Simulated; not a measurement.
LiAg, DFT, LDA, all-electron LAPW, scalar-relativistic, run on 1 thread of Arm Neoverse V2 on a shared host.

The geometry is COD entry 9008815, unchecked; take it as a test cell. The listed cell was then made from it by scaling, straining or moving an atom.

Command: `dft run input.yaml --threads 1 --pin off --max-ram 3072MiB --backend cpu --events-out ev --progress --plain --runs-dir out`

```yaml
crystal:
  lattice:
    - [3.168, 0.0, 0.0]
    - [0.0, 3.168, 0.0]
    - [0.0, 0.0, 3.19968]
  atoms:
    - { symbol: Li, position: [0.0, 0.0, 0.0] }
    - { symbol: Ag, position: [0.5, 0.5, 0.5] }
kpoints:
  mp_grid: { grid: [13, 13, 13] }
  band_path:
    path:
      - [0.0, 0.0, 0.0]
      - [0.0, 0.5, 0.0]
      - [0.5, 0.5, 0.0]
      - [0.0, 0.0, 0.0]
      - [0.0, 0.0, 0.5]
      - [0.0, 0.5, 0.5]
      - [0.5, 0.5, 0.5]
      - [0.0, 0.0, 0.5]
      - [0.0, 0.5, 0.0]
    npoints: 5
scf:
  occupations: { method: fermi_dirac, width: 0.05 }
hamiltonian:
  xc: lda
  pseudopotentials: { kind: all_electron, lapw: { basis_error: 0.0005 } }
output:
  forces: true
  stress: true
  eigenvalues: true
```

Problem. How large is the problem that the program sets up?

Solution. 196 irreducible k-points, 235 plane waves at Γ, 15 bands.

Problem. Estimate the wall time and the peak memory.

Solution. 24 s of wall time for 8 SCF iterations, with a peak of 0.49 GiB. Times on shared machines scatter by tens of per cent.
